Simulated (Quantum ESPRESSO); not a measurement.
The system is SrFeO3.

```
Sr Fe O
1.0
     3.82881    0.00000    0.00000
     0.00000    3.82881    0.00000
     0.00000    0.00000    3.82881
Sr Fe O
1 1 3
Direct
  0.00000 0.00000 0.00000
  0.50000 0.50000 0.50000
  0.50000 0.50000 0.00000
  0.50000 0.00000 0.50000
  0.00000 0.50000 0.50000
```

The cell is a database's computed one.

Base run:

- Program: Quantum ESPRESSO 7.5
- Functional: PBEsol
- Potentials or basis: GBRV 1.5 PBEsol
- Cutoff: 762 eV
- Density cutoff: 6095 eV
- k mesh: 5 × 5 × 5
- Occupations: fermi-dirac, width 0.05 eV
- Spin: collinear spin, ferromagnetic start
- Starting moments: [0.0, 3.0, 0.0, 0.0, 0.0] μB
- Hubbard terms: Fe d U = 4 eV

Its results: band gap on the k mesh none (metal or under the smearing width); pressure 1.6 GPa; net moment 4.00 μB per cell; site moments Sr +0.01; Fe +3.39; O +0.08 μB.

Problem. After a change of settings the same cell gave: band gap on the k mesh none (metal or under the smearing width); pressure -6.5 GPa; net moment 3.15 μB per cell; site moments Sr +0.01; Fe +2.50; O +0.12 μB. Which change was it?
A. hubbard terms from Fe d U = 4 eV to Fe d U = 2 eV
B. hubbard terms from Fe d U = 4 eV to none
C. k mesh from 5 × 5 × 5 to 7 × 7 × 7; hubbard terms from Fe d U = 4 eV to none; hubbard projectors from atomic to none

Solution. B.

Caveats: a cell with one magnetic atom can't hold antiferromagnetic order, which such compounds often take; semilocal functionals often make such compounds metallic where correlation or magnetic order opens a gap, which also shifts bond lengths (some runs).

Not every run made on this cell is shown here.

Wall times with 5 atoms in the input: PBEsol single point, 80 s on 2 MPI ranks of AMD EPYC (Zen 3); PBEsol+U single point (7 runs), 74 s to 1.7 min each on 2 MPI ranks of AMD EPYC (Zen 3); PBEsol band structure, 2.7 min on 2 MPI ranks of Arm Neoverse V1. This isn't a like-for-like benchmark. The hosts were shared with other jobs.
